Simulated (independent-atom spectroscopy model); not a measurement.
**SbAsO₄: microprobe k-ratios**

Material: SbAsO₄, density 4.923 g/cm³ (from a cell in the Crystallography Open Database). Simulated microprobe data: single-scattering Monte Carlo (8000 tracks, Dirac elastic cross sections, Joy-Luo stopping), k-ratios against notional pure-element standards, absorption on the way out, no fluorescence or Coster-Kronig feeding. H to Be give no line. Absorption of lines under 1 keV comes from tables that are poor there, so their k-ratios are uncertain by tens of per cent; lines near an edge of the matrix are ill-defined too.

Input settings:

```yaml
task: "epma"
elements: ["Sb", "As", "O"]
counts: [1, 1, 4]
density: 4.923   # g/cm^3
beam_energy: 25.0   # keV
take_off_angle: 52.5   # deg
```

Beam 25 keV at normal incidence, take-off angle 52.5°.

| line | mass share (%) | k-ratio | k / mass fraction | escaping fraction | mean depth (nm) |
| --- | --- | --- | --- | --- | --- |
| Sb Lα | 46.7 | 0.422 | 0.90 | 0.82 | 790 |
| As Lα | 28.7 | 0.138 | 0.48 | 0.29 | 870 |
| O Kα | 24.6 | 0.134 | 0.55 | 0.21 | 910 |

Run: 1.1 s of CPU time on 1 thread of Intel(R) Xeon(R) Processor @ 2.60GHz (shared host), peak memory 0.87 GiB. The time includes the standards where they had not yet been cached.
